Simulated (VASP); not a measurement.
# BeS (F-43m) in VASP: settings compared

One crystal, BeS, is run at these levels: r2SCAN, PBE; tasks: single point.

Program: VASP 6.6.1. These are calculated values, not measurements. Logs are shortened: lines on timing, memory, paths and dates and some standing lists are left out, and cuts for length are marked.

### 1 The undisturbed crystal

Symmetry: F-43m, No. 216, cubic system. The conventional cell has a = 4.876 Å, b = 4.876 Å, c = 4.876 Å, α = 90.00°, β = 90.00°, γ = 90.00°. Around Be (site symmetry -43m) lie 4 S at 2.11 Å. Around S (site symmetry -43m) lie 4 Be at 2.11 Å.

### 2 Single point, r2SCAN (functional r2SCAN, strained and moved within the space group)

POSCAR

```
BeS
1.0
    0.0000000000      2.3653935000      2.3653935000
    2.3653935000      0.0000000000      2.3653935000
    2.3653935000      2.3653935000      0.0000000000
Be S
1 1
Direct
    0.0000000000      0.0000000000      0.0000000000
    0.7500000000      0.7500000000      0.7500000000
```

INCAR.step1

```
SYSTEM = BeS
PREC = Accurate
ENCUT = 520
ISMEAR = 0
SIGMA = 0.02
LREAL = .False.
LASPH = .True.
NELM = 100
NBANDS = 11
GGA = PE
ALGO = Normal
EDIFF = 1E-4
LWAVE = .True.
LCHARG = .False.
```

INCAR.step2

```
SYSTEM = BeS
PREC = Accurate
ENCUT = 520
EDIFF = 1E-7
ISMEAR = 0
SIGMA = 0.02
LREAL = .False.
LASPH = .True.
NELM = 100
ALGO = Normal
ISIF = 2
LWAVE = .False.
LCHARG = .False.
METAGGA = R2SCAN
LMIXTAU = .True.
NBANDS = 11
ISTART = 1
```

KPOINTS

```
Automatic mesh
0
Gamma
  8 8 8
  0 0 0
```

Potentials or basis: VASP PAW PBE potentials, release 64 (Be, S).

Launch:

```
$ cat potpaw_PBE.64/Be/POTCAR potpaw_PBE.64/S/POTCAR > POTCAR
$ cp INCAR.step1 INCAR
$ mpirun -np 1 vasp_std > vasp.out
$ cp INCAR.step2 INCAR
$ mpirun -np 1 vasp_std > vasp.out
```

OUTCAR:

```text
SYSTEM = BeS
   PREC = Accurate
   ENCUT = 520
   EDIFF = 1E-7
   ISMEAR = 0
   LREAL = .False.
   LASPH = .True.
   NELM = 100
   ISIF = 2
   METAGGA = R2SCAN
   ISTART = 1

 ion  position               nearest neighbor table
   1  0.000  0.000  0.000-   2 2.05   2 2.05   2 2.05   2 2.05
   2  0.750  0.750  0.750-   1 2.05   1 2.05   1 2.05   1 2.05

  LATTYP: Found a face centered cubic cell.
 ALAT       =     4.7307870000

  Lattice vectors:

 A1 = (   0.0000000000,   2.3653935000,   2.3653935000)
 A2 = (   2.3653935000,   0.0000000000,   2.3653935000)
 A3 = (   2.3653935000,   2.3653935000,   0.0000000000)

Analysis of symmetry for initial positions (statically):
=====================================================================
 Subroutine PRICEL returns:
 Original cell was already a primitive cell.

 Routine SETGRP: Setting up the symmetry group for a
 face centered cubic supercell.

 Subroutine GETGRP returns: Found 24 space group operations
 (whereof 24 operations were pure point group operations)
 out of a pool of 48 trial point group operations.

The static configuration has the point symmetry T_d .

Analysis of symmetry for dynamics (positions and initial velocities):
=====================================================================
 Subroutine PRICEL returns:
 Original cell was already a primitive cell.

 Routine SETGRP: Setting up the symmetry group for a
 face centered cubic supercell.

 Subroutine GETGRP returns: Found 24 space group operations
 (whereof 24 operations were pure point group operations)
 out of a pool of 48 trial point group operations.

The dynamic configuration has the point symmetry T_d .

 Subroutine INISYM returns: Found 24 space group operations
 (whereof 24 operations are pure point group operations),
 and found     1 'primitive' translations

----------------------------------------------------------------------------------------

                                     Primitive cell

  volume of cell :      26.4692

  direct lattice vectors                    reciprocal lattice vectors
     0.000000000  2.365393500  2.365393500    -0.211381320  0.211381320  0.211381320
     2.365393500  0.000000000  2.365393500     0.211381320 -0.211381320  0.211381320
     2.365393500  2.365393500  0.000000000     0.211381320  0.211381320 -0.211381320

  length of vectors
     3.345171568  3.345171568  3.345171568     0.366123186  0.366123186  0.366123186

  position of ions in fractional coordinates (direct lattice)
     0.000000000  0.000000000  0.000000000
     0.750000000  0.750000000  0.750000000

  ion indices of the primitive-cell ions
   primitive index   ion index
                 1           1
                 2           2

----------------------------------------------------------------------------------------

 KPOINTS: Automatic mesh

Automatic generation of k-mesh.
 Grid dimensions read from file:
 generate k-points for:    8    8    8

 Generating k-lattice:

  Cartesian coordinates                     Fractional coordinates (reciprocal lattice)
    -0.026422665  0.026422665  0.026422665     0.125000000  0.000000000  0.000000000
     0.026422665 -0.026422665  0.026422665     0.000000000  0.125000000  0.000000000
     0.026422665  0.026422665 -0.026422665     0.000000000  0.000000000  0.125000000

  Length of vectors
     0.045765398  0.045765398  0.045765398

  Shift w.r.t. Gamma in fractional coordinates (k-lattice)
     0.000000000  0.000000000  0.000000000

 Subroutine IBZKPT returns following result:
 ===========================================

 Found     29 irreducible k-points:

 Following reciprocal coordinates:
            Coordinates               Weight
  0.000000  0.000000  0.000000      1.000000
  0.125000  0.000000  0.000000      8.000000
  0.250000  0.000000  0.000000      8.000000
  0.375000  0.000000  0.000000      8.000000
  0.500000  0.000000  0.000000      4.000000
  0.125000  0.125000  0.000000      6.000000
[... 16 lines left out ...]
  0.500000  0.250000  0.125000     48.000000
 -0.375000  0.250000  0.125000     24.000000
 [... further k-points ...]
   k-points           NKPTS =     29   k-points in BZ     NKDIM =     29   number of bands    NBANDS=     11
   number of dos      NEDOS =    301   number of ions     NIONS =      2
   total plane-waves  NPLWV =  21952
   dimension x,y,z NGX =    28 NGY =   28 NGZ =   28
   dimension x,y,z NGXF=    56 NGYF=   56 NGZF=   56
   ions per type =               1   1
   NGX,Y,Z   is equivalent  to a cutoff of  13.92, 13.92, 13.92 a.u.
   NGXF,Y,Z  is equivalent  to a cutoff of  27.83, 27.83, 27.83 a.u.
 SYSTEM =  BeS
   PREC   = accura    normal or accurate (medium, high low for compatibility)
   ISTART =      1    job   : 0-new  1-cont  2-samecut
   ICHARG =      0    charge: 1-file 2-atom 10-const
   ISPIN  =      1    spin polarized calculation?
   LNONCOLLINEAR =      F non collinear calculations
   LSORBIT =      F    spin-orbit coupling
   LASPH  =      T    aspherical Exc in radial PAW
   ENCUT  =  520.0 eV  38.22 Ry    6.18 a.u.   6.22  6.22  6.22*2*pi/ulx,y,z
   NELM   =    100;   NELMIN=  2; NELMDL=  0     # of ELM steps
   EDIFF  = 0.1E-06   stopping-criterion for ELM
   LREAL  =      F    real-space projection
   EDIFFG = 0.1E-05   stopping-criterion for IOM
   NSW    =      0    number of steps for IOM
   IBRION =     -1    ionic relax: 0-MD 1-quasi-New 2-CG
   NFREE  =      0    steps in history (QN), initial steepest desc. (CG)
   ISIF   =      2    stress and relaxation
   ISYM   =      2    0-nonsym 1-usesym 2-fastsym
   POTIM  = 0.5000    time-step for ionic-motion
   TEBEG  =    0.0;   TEEND  =   0.0 temperature during run
   PSTRESS=    0.0 pullay stress
   NELECT =       8.0000    total number of electrons
   NUPDOWN=      -1.0000    fix difference up-down
   EMIN   =  10.00;   EMAX   =-10.00  energy-range for DOS
   EFERMI =   0.00;   METHOD = LEGACY
   ISMEAR =     0;   SIGMA  =   0.02  broadening in eV -4-tet -1-fermi 0-gaus
   EFERMI_NEDOS =   21; number of points for ismear=-14 and -15
   IALGO  =     38    algorithm
   IMIX   =      4    mixing-type and parameters
     AMIX     =   0.40;   BMIX     =  1.00
     AMIX_MAG =   1.60;   BMIX_MAG =  1.00
  volume/ion in A,a.u.               =      13.23        89.31
  Fermi-wavevector in a.u.,A,eV,Ry     =   1.098647  2.076141 16.422569  1.207025
  Thomas-Fermi vector in A             =   2.235028
   LORBIT       =      0    0 simple, 1 ext, 2 COOP (PROOUT), +10 PAW based schemes
   METAGGA = R2SCAN    functional components
   LHFCALC =     F    Hartree Fock is set to
   AEXX    =    0.0000 exact exchange contribution
   IVDW    =     0    specifies the selected vdW correction
   LEPSILON=     F    determine dielectric tensor
   LRPA    =     F    only Hartree local field effects (RPA)
 non-spin polarized calculation
 Gauss-broadening in eV      SIGMA  =   0.02
  energy-cutoff  :      520.00
  volume of cell :       26.47
 maximum number of plane-waves:       725
 NGX is ok and might be reduce to    28
   NGX = 13   NGY = 13   NGZ = 13

 number of electron       8.0000001 magnetization

 Free energy of the ion-electron system (eV)
  ---------------------------------------------------
  ext. energy  EPLUGINS =         0.00000000
  ---------------------------------------------------
  free energy    TOTEN  =       -14.71312353 eV

  energy without entropy =      -14.71312353  energy(sigma->0) =      -14.71312353

 E-fermi :   4.9423     XC(G=0): -10.5124

 val. band max:        4.7772782577   @ k =   0.0000   0.0000   0.0000
 cond. band min:       8.1675708257   @ k =   0.5000   0.5000   0.0000
 fundamental gap:      3.3902925679
 Fermi energy:         4.9422981645

 k-point     1 :       0.0000    0.0000    0.0000
  band No.  band energies     occupation
      1     -10.0669      2.00000
      2       4.7773      2.00000
      3       4.7773      2.00000
      4       4.7773      2.00000
      5      10.9741      0.00000
      6      10.9741      0.00000
      7      10.9741      0.00000
      8      12.1602      0.00000
      9      18.3383      0.00000
     10      18.3383      0.00000
     11      21.3116      0.00000

 k-point     2 :       0.1250    0.0000    0.0000
  band No.  band energies     occupation
      1      -9.8627      2.00000
      2       3.4688      2.00000
      3       4.5496      2.00000
      4       4.5496      2.00000
      5      11.1427      0.00000
      6      11.3829      0.00000
      7      11.3829      0.00000
      8      13.3226      0.00000
      9      17.6223      0.00000
     10      17.6223      0.00000
     11      20.9653      0.00000

 k-point     3 :       0.2500    0.0000    0.0000
  band No.  band energies     occupation
      1      -9.2956      2.00000
      2       1.1278      2.00000
      3       4.0990      2.00000
      4       4.0990      2.00000
      5      11.1835      0.00000
      6      11.9755      0.00000
      7      11.9755      0.00000
      8      15.5037      0.00000
      9      17.4161      0.00000
     10      17.4161      0.00000
     11      20.4744      0.00000
[... 267 lines left out ...]
 k-point    23 :       0.5000    0.2500    0.1250
  band No.  band energies     occupation
      1      -8.1754      2.00000
      2      -0.4551      2.00000
      3       1.7648      2.00000
      4       2.9717      2.00000
      5      11.3490      0.00000
      6      12.3119      0.00000
      7      14.2359      0.00000
      8      15.0578      0.00000
      9      18.6766      0.00000
     10      20.7529      0.00000
     11      22.9335      0.00000

 k-point    24 :      -0.3750    0.2500    0.1250
  band No.  band energies     occupation
      1      -7.8390      2.00000
      2      -1.1099      2.00000
      3       1.6718      2.00000
      4       2.6883      2.00000
      5      11.3644      0.00000
      6      12.1580      0.00000
      7      14.9903      0.00000
      8      16.3640      0.00000
      9      17.4535      0.00000
     10      21.5141      0.00000
     11      22.4487      0.00000

 [... further k-points ...]

------------------------ aborting loop because EDIFF is reached ----------------------------------------

  FORCE on cell =-STRESS in cart. coord.  units (eV):
  Direction    XX          YY          ZZ          XY          YZ          ZX
  --------------------------------------------------------------------------------------
  -------------------------------------------------------------------------------------
  Total        1.6785627      1.6785627      1.6785627      0.0000000      0.0000000      0.0000000
  in kB      101.6033345    101.6033345    101.6033345      0.0000000      0.0000000      0.0000000
  external PRESSURE =     101.6033345 kB  Pullay stress =       0.0000000 kB

 VOLUME and BASIS-vectors are now :
 -----------------------------------------------------------------------------
  energy-cutoff  :      520.00
  volume of cell :       26.47
      direct lattice vectors                 reciprocal lattice vectors
     0.000000000  2.365393500  2.365393500    -0.211381320  0.211381320  0.211381320
     2.365393500  0.000000000  2.365393500     0.211381320 -0.211381320  0.211381320
     2.365393500  2.365393500  0.000000000     0.211381320  0.211381320 -0.211381320

 POSITION                                       TOTAL-FORCE (eV/Angst)
 -----------------------------------------------------------------------------------
      0.00000      0.00000      0.00000         0.000000     -0.000000     -0.000000
      3.54809      3.54809      3.54809        -0.000000      0.000000      0.000000
 -----------------------------------------------------------------------------------
    total drift:                                0.000000      0.000000      0.000000

  FREE ENERGIE OF THE ION-ELECTRON SYSTEM (eV)
  ---------------------------------------------------
  free  energy   TOTEN  =       -14.7131235301 eV

  energy  without entropy=      -14.7131235301  energy(sigma->0) =      -14.71312353
```

It took 25 s on 1 thread of Intel Xeon 6975P-C (Granite Rapids), shared host; peak memory 0.16 GiB.

Results:

| Item | Value |
| --- | --- |
| Free energy | -14.7131 eV |
| Pressure | 10.2 GPa |
| Band gap on the k mesh | 3.39 eV, indirect (least direct gap 6.20 eV) |

Levels at points of the mesh, in eV from the valence-band top:
| k point | band 1 | band 2 | band 3 | band 4 | band 5 | band 6 | band 7 | band 8 | band 9 |
| --- | --- | --- | --- | --- | --- | --- | --- | --- | --- |
| (0.00, 0.00, 0.00) | -14.84 | 0.00 | 0.00 | 0.00 | 6.20 | 6.20 | 6.20 | 7.38 | 13.56 |
| (0.50, 0.00, 0.00) | -12.95 | -6.48 | -1.17 | -1.17 | 6.37 | 7.09 | 7.09 | 12.43 | 16.08 |
| (0.50, 0.50, 0.00) | -12.29 | -5.61 | -3.00 | -3.00 | 3.39 | 5.30 | 14.47 | 14.47 | 17.49 |

Caveat: the PAW data sets were made with another functional, which shifts forces and pressure a little. A k mesh can miss the band edges.

### 3 Single point, PBE (all atoms moved at random, cell strained at random)

INCAR

```
SYSTEM = BeS
PREC = Accurate ; ENCUT = 520
EDIFF = 1E-7 ; ISMEAR = 0
SIGMA = 0.02 ; LREAL = .False.
LASPH = .True. ; NELM = 100
ALGO = Normal ; ISIF = 2
LWAVE = .False. ; LCHARG = .False.
GGA = PE ; NBANDS = 11
```

KPOINTS is that of step 2.

POSCAR

```
BeS
1.0
    0.0992795000      2.5374957500      2.5337855000
    2.5742102500      0.0390182500      2.5940467500
    2.5279897500      2.5515365000      0.0852387500
Be S
1 1
Direct
   -0.0095360825     -0.0460804124      0.0335195876
    0.7595360825      0.7960804124      0.7164804124
```

Potentials or basis: VASP PAW PBE potentials, release 64 (Be, S).

Launch:

```
$ cat potpaw_PBE.64/Be/POTCAR potpaw_PBE.64/S/POTCAR > POTCAR
$ mpirun -np 1 vasp_std > vasp.out
```

Wall time 41 s (1 thread of Intel Xeon 6975P-C (Granite Rapids), shared host); peak memory 0.21 GiB.

It converged, with:

| Item | Value |
| --- | --- |
| Free energy | -9.6695 eV |
| Pressure | -3.8 GPa |
| Largest force | 1.662 eV/Å |
| Band gap on the k mesh | 2.46 eV, indirect (least direct gap 4.05 eV) |

Forces in eV/Å, atoms in the order of the input:
```
Be  -0.491 -0.641  1.453
S    0.491  0.641 -1.453
```

Stress tensor (GPa, compression positive):
```
-2.46  0.68 -4.27
 0.68 -4.14 -3.92
-4.27 -3.92 -4.87
```

Levels at points of the mesh, in eV from the valence-band top:
```
           k point  band 2  band 3  band 4  band 5  band 6  band 7
(0.00, 0.00, 0.00)   -1.63   -0.62    0.00    4.05    4.85    5.36
(0.50, 0.00, 0.00)   -5.67   -2.53   -0.88    3.92    4.83    7.10
(0.00, 0.50, 0.00)   -5.37   -2.20   -1.21    4.39    4.92    6.27
(0.50, 0.50, 0.00)   -5.16   -3.53   -2.34    2.54    4.48   10.92
(0.00, 0.00, 0.50)   -6.00   -2.04   -0.90    4.25    5.47    7.13
(0.50, 0.00, 0.50)   -5.21   -2.85   -2.73    2.52    4.19   11.31
(0.00, 0.50, 0.50)   -5.22   -3.10   -2.51    2.46    4.00   11.18
(0.50, 0.50, 0.50)   -5.96   -1.81   -0.59    4.42    5.44    7.76
```

Caveat: forces of over 1 eV/Å show positions far from the minimum, so gaps and moduli don't describe the material at rest.
